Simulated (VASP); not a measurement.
# HCl (Fmmm) in VASP: a series of runs

The runs below take HCl through single point, with LDA.

Everything below comes from runs of VASP 6.6.1. Logs are shortened: lines on timing, memory, paths and dates and some standing lists are left out, and cuts for length are marked.

### Step 1. The structure

It takes space group Fmmm (No. 69, orthorhombic). Conventional cell: a = 5.030 Å, b = 5.350 Å, c = 5.710 Å, α = 90.00°, β = 90.00°, γ = 90.00°. Around Cl (site symmetry mmm) lie 6 H at 2.52 to 2.85 Å. H (site symmetry mmm) has 6 Cl at 2.52 to 2.85 Å as nearest neighbours.

### Step 2. Single point, LDA

The input, INCAR:

```
SYSTEM = HCl
PREC = Accurate ; ENCUT = 340
EDIFF = 1E-6 ; ISMEAR = 0
SIGMA = 0.05 ; LREAL = .FALSE.
LASPH = .TRUE. ; NELM = 100
ALGO = Normal ; ISIF = 2
LWAVE = .FALSE. ; LCHARG = .FALSE.
GGA = CA ; NBANDS = 11
ADDGRID = .FALSE.
```

The input, KPOINTS:

```
regular mesh
0
G
  8 8 8
  0 0 0
```

The input, POSCAR:

```
HCl
1.0
    0.0000000000      2.6750000000      2.8550000000
    2.5150000000      0.0000000000      2.8550000000
    2.5150000000      2.6750000000      0.0000000000
Cl H
1 1
Direct
    0.5000000000      0.5000000000      0.5000000000
    0.0000000000      0.0000000000      0.0000000000
```

Potentials or basis: VASP PAW LDA potentials, release 64 (Cl, H).

The run is started by

```
cat potpaw_LDA.64/Cl/POTCAR potpaw_LDA.64/H/POTCAR > POTCAR
mpirun -np 1 vasp_std > vasp.out
```

OUTCAR:

```text
SYSTEM = HCl
   PREC = Accurate
   ENCUT = 340
   EDIFF = 1E-6
   ISMEAR = 0
   LREAL = .FALSE.
   LASPH = .TRUE.
   NELM = 100
   ISIF = 2
   GGA = CA

 Found     95 irreducible k-points:

 Following reciprocal coordinates:
            Coordinates               Weight
  0.000000  0.000000  0.000000      1.000000
  0.125000 -0.000000  0.000000      8.000000
  0.250000 -0.000000  0.000000      8.000000
  0.375000 -0.000000  0.000000      8.000000
  0.500000 -0.000000  0.000000      4.000000
  0.125000  0.125000  0.000000      2.000000
   k-points           NKPTS =     95   k-points in BZ     NKDIM =     95   number of bands    NBANDS=     11
   number of dos      NEDOS =    301   number of ions     NIONS =      2
   total plane-waves  NPLWV =  13824
   dimension x,y,z NGX =    24 NGY =   24 NGZ =   24
   dimension x,y,z NGXF=    48 NGYF=   48 NGZF=   48
   ions per type =               1   1
   NGX,Y,Z   is equivalent  to a cutoff of  10.20, 10.49, 10.87 a.u.
   NGXF,Y,Z  is equivalent  to a cutoff of  20.40, 20.97, 21.73 a.u.
 SYSTEM =  HCl
   PREC   = accura    normal or accurate (medium, high low for compatibility)
   ISTART =      0    job   : 0-new  1-cont  2-samecut
   ICHARG =      2    charge: 1-file 2-atom 10-const
   ISPIN  =      1    spin polarized calculation?
   LNONCOLLINEAR =      F non collinear calculations
   LSORBIT =      F    spin-orbit coupling
   LASPH  =      T    aspherical Exc in radial PAW
   ENCUT  =  340.0 eV  24.99 Ry    5.00 a.u.   5.88  5.72  5.52*2*pi/ulx,y,z
   NELM   =    100;   NELMIN=  2; NELMDL= -5     # of ELM steps
   EDIFF  = 0.1E-05   stopping-criterion for ELM
   LREAL  =      F    real-space projection
   EDIFFG = 0.1E-04   stopping-criterion for IOM
   NSW    =      0    number of steps for IOM
   IBRION =     -1    ionic relax: 0-MD 1-quasi-New 2-CG
   NFREE  =      0    steps in history (QN), initial steepest desc. (CG)
   ISIF   =      2    stress and relaxation
   ISYM   =      2    0-nonsym 1-usesym 2-fastsym
   POTIM  = 0.5000    time-step for ionic-motion
   TEBEG  =    0.0;   TEEND  =   0.0 temperature during run
   PSTRESS=    0.0 pullay stress
   NELECT =       8.0000    total number of electrons
   NUPDOWN=      -1.0000    fix difference up-down
   EMIN   =  10.00;   EMAX   =-10.00  energy-range for DOS
   EFERMI =   0.00;   METHOD = LEGACY
   ISMEAR =     0;   SIGMA  =   0.05  broadening in eV -4-tet -1-fermi 0-gaus
   EFERMI_NEDOS =   21; number of points for ismear=-14 and -15
   IALGO  =     38    algorithm
   IMIX   =      4    mixing-type and parameters
     AMIX     =   0.40;   BMIX     =  1.00
     AMIX_MAG =   1.60;   BMIX_MAG =  1.00
  volume/ion in A,a.u.               =      19.21       129.62
  Fermi-wavevector in a.u.,A,eV,Ry     =   0.970373  1.833740 12.811579  0.941624
  Thomas-Fermi vector in A             =   2.100503
   LORBIT       =      0    0 simple, 1 ext, 2 COOP (PROOUT), +10 PAW based schemes
   GGA     = CA    functional components
   LHFCALC =     F    Hartree Fock is set to
   AEXX    =    0.0000 exact exchange contribution
   IVDW    =     0    specifies the selected vdW correction
   LEPSILON=     F    determine dielectric tensor
   LRPA    =     F    only Hartree local field effects (RPA)
 non-spin polarized calculation
 Gauss-broadening in eV      SIGMA  =   0.05
  energy-cutoff  :      340.00
  volume of cell :       38.41
 maximum number of plane-waves:       560
   NGX = 11   NGY = 11   NGZ = 11

 number of electron       8.0000008 magnetization

 Free energy of the ion-electron system (eV)
  ---------------------------------------------------
  ext. energy  EPLUGINS =         0.00000000
  ---------------------------------------------------
  free energy    TOTEN  =        -3.76747446 eV

  energy without entropy =       -3.76682876  energy(sigma->0) =       -3.76715161

 E-fermi :  -1.9440     XC(G=0):  -8.2956

 val. band max:       -1.9491477504   @ k =   0.0000   0.0000   0.0000
 cond. band min:      -1.9012982569   @ k =   0.0000   0.0000   0.0000
 fundamental gap:      0.0478494935
 Fermi energy:        -1.9440355151

 k-point     1 :       0.0000    0.0000    0.0000
  band No.  band energies     occupation
      1     -15.1316      2.00000
      2      -2.1297      2.00000
      3      -1.9757      1.63001
      4      -1.9491      1.11497
      5      -1.9013      0.22674
      6       9.2916      0.00000
      7      10.1227      0.00000
      8      10.6487      0.00000
      9      11.1063      0.00000
     10      12.6422      0.00000
     11      13.6797      0.00000

 k-point     2 :       0.1250   -0.0000    0.0000
  band No.  band energies     occupation
      1     -15.0660      2.00000
      2      -3.1959      2.00000
      3      -2.0479      1.99669
      4      -1.9729      1.58629
      5      -0.8864      0.00000
      6       8.7495      0.00000
      7      10.0392      0.00000
      8      10.4580      0.00000
      9      11.1004      0.00000
     10      11.9691      0.00000
     11      12.9687      0.00000

 k-point     3 :       0.2500   -0.0000    0.0000
  band No.  band energies     occupation
      1     -14.9000      2.00000
      2      -4.2768      2.00000
      3      -2.1117      2.00000
      4      -2.0736      1.99975
      5       0.0113      0.00000
      6       7.3334      0.00000
      7       9.6274      0.00000
      8      10.5445      0.00000
      9      10.8663      0.00000
     10      12.5874      0.00000
     11      12.7203      0.00000

 k-point     4 :       0.3750   -0.0000    0.0000
  band No.  band energies     occupation
      1     -14.7219      2.00000
      2      -5.0529      2.00000
      3      -2.2335      2.00000
      4      -2.1081      2.00000
      5       0.6141      0.00000
      6       6.2139      0.00000
      7       8.9630      0.00000
      8       9.9740      0.00000
      9      11.6610      0.00000
     10      13.9306      0.00000
     11      14.3038      0.00000

 k-point     5 :       0.5000   -0.0000    0.0000
  band No.  band energies     occupation
      1     -14.6440      2.00000
      2      -5.3383      2.00000
      3      -2.2833      2.00000
      4      -2.1209      2.00000
      5       0.8369      0.00000
      6       5.7971      0.00000
      7       8.7176      0.00000
      8       9.6815      0.00000
      9      12.3999      0.00000
     10      14.8332      0.00000
     11      15.7171      0.00000

 k-point     6 :       0.1250    0.1250    0.0000
  band No.  band energies     occupation
      1     -15.0615      2.00000
      2      -2.9305      2.00000
      3      -2.2266      2.00000
      4      -2.0244      1.97706
      5      -1.0678      0.00000
      6       8.4848      0.00000
      7       9.4902      0.00000
      8      11.0101      0.00000
      9      11.2651      0.00000
     10      12.2016      0.00000
     11      14.3031      0.00000

 [... further k-points ...]

------------------------ aborting loop because EDIFF is reached ----------------------------------------

  FORCE on cell =-STRESS in cart. coord.  units (eV):
  Direction    XX          YY          ZZ          XY          YZ          ZX
  --------------------------------------------------------------------------------------
  -------------------------------------------------------------------------------------
  Total       -4.1304808     -2.7344412     -1.8170312      0.0000000      0.0000000      0.0000000
  in kB     -172.2714495   -114.0463231    -75.7835747      0.0000000      0.0000000      0.0000000
  external PRESSURE =    -120.7004491 kB  Pullay stress =       0.0000000 kB

 VOLUME and BASIS-vectors are now :
 -----------------------------------------------------------------------------
  energy-cutoff  :      340.00
  volume of cell :       38.41
      direct lattice vectors                 reciprocal lattice vectors
     0.000000000  2.675000000  2.855000000    -0.198807157  0.186915888  0.175131349
     2.515000000  0.000000000  2.855000000     0.198807157 -0.186915888  0.175131349
     2.515000000  2.675000000  0.000000000     0.198807157  0.186915888 -0.175131349

 POSITION                                       TOTAL-FORCE (eV/Angst)
 -----------------------------------------------------------------------------------
      2.51500      2.67500      2.85500         0.000000     -0.000000      0.000000
      0.00000      0.00000      0.00000         0.000000      0.000000     -0.000000
 -----------------------------------------------------------------------------------
    total drift:                               -0.000000     -0.000000      0.000000

  FREE ENERGIE OF THE ION-ELECTRON SYSTEM (eV)
  ---------------------------------------------------
  free  energy   TOTEN  =        -3.7674744634 eV

  energy  without entropy=       -3.7668287567  energy(sigma->0) =       -3.76715161
```

It used 8.8 s of CPU time on 1 thread of Intel(R) Xeon(R) Platinum 8559C (Emerald Rapids), on a shared host, which was overloaded at the time.

These settings aren't checked as converged: the numbers below hold their error.

Results:

```
Free energy            : -3.7675 eV
Pressure               : -12.1 GPa
Band gap on the k mesh : none (metal or under the smearing width)
```

### Step 3. Single point, LDA

INCAR, as its differences from that of step 2:

```diff
@@ -1,3 +1,3 @@
 SYSTEM = HCl
-PREC = Accurate ; ENCUT = 340
+PREC = Accurate ; ENCUT = 650
 EDIFF = 1E-6 ; ISMEAR = 0
```

The input, KPOINTS:

```
regular mesh
0
G
  6 6 6
  0 0 0
```

POSCAR is that of step 2.

Potentials or basis: VASP PAW LDA potentials, release 64 (Cl, H).

The run is started by

```
cat potpaw_LDA.64/Cl/POTCAR potpaw_LDA.64/H/POTCAR > POTCAR
mpirun -np 1 vasp_std > vasp.out
```

Run time: 26 s. Hardware: 1 thread of Intel Xeon Platinum 8559C (Emerald Rapids), shared host; peak memory 0.16 GiB.

The run converged, but some of its settings lie outside the range that counts as converged, so its numbers aren't taken as properties of the crystal.

What came out:

- Free energy: -3.7563 eV
- Pressure: -11.9 GPa
- Band gap on the k mesh: none (metal or under the smearing width)

### Step 4. Single point, LDA

INCAR, as its differences from that of step 3:

```diff
@@ -1,3 +1,3 @@
 SYSTEM = HCl
-PREC = Accurate ; ENCUT = 650
+PREC = Accurate ; ENCUT = 400
 EDIFF = 1E-6 ; ISMEAR = 0
```

The input, KPOINTS:

```
regular mesh
0
G
  8 8 8
  0 0 0
```

POSCAR is that of step 3.

The run is started by

```
cat potpaw_LDA.64/Cl/POTCAR potpaw_LDA.64/H/POTCAR > POTCAR
mpirun -np 1 vasp_std > vasp.out
```

Run time: 21 s. Hardware: 1 thread of Intel Xeon Platinum 8559C (Emerald Rapids), shared host; peak memory 0.14 GiB.

These settings aren't checked as converged: the numbers below hold their error.

What came out:

```yaml
Free_energy: -3.7633 eV
Pressure: -12.0 GPa
Band_gap_on_the_k_mesh: none (metal or under the smearing width)
```

### Step 5. Single point, LDA

INCAR, as its differences from that of step 4:

```diff
@@ -1,3 +1,3 @@
 SYSTEM = HCl
-PREC = Accurate ; ENCUT = 400
+PREC = Accurate ; ENCUT = 460
 EDIFF = 1E-6 ; ISMEAR = 0
```

KPOINTS is that of step 4.

POSCAR is that of step 4.

The run is started by

```
cat potpaw_LDA.64/Cl/POTCAR potpaw_LDA.64/H/POTCAR > POTCAR
mpirun -np 1 vasp_std > vasp.out
```

It took 34 s on 1 thread of Intel Xeon Platinum 8559C (Emerald Rapids), shared host; peak memory 0.15 GiB.

The run converged, but some of its settings lie outside the range that counts as converged, so its numbers aren't taken as properties of the crystal.

What came out:

```
Free energy            : -3.7611 eV
Pressure               : -12.0 GPa
Band gap on the k mesh : none (metal or under the smearing width)
```

### Step 6. For comparison

An earlier run on the cell as given: functional PBE; potentials or basis VASP PAW PBE potentials, release 64 (Cl, H); cutoff 520 eV; k mesh 9 × 9 × 9; occupations fermi-dirac, width 0.05 eV; no spin polarisation.

- Pressure: -9.3 GPa
- Band gap on the k mesh: none (metal or under the smearing width)
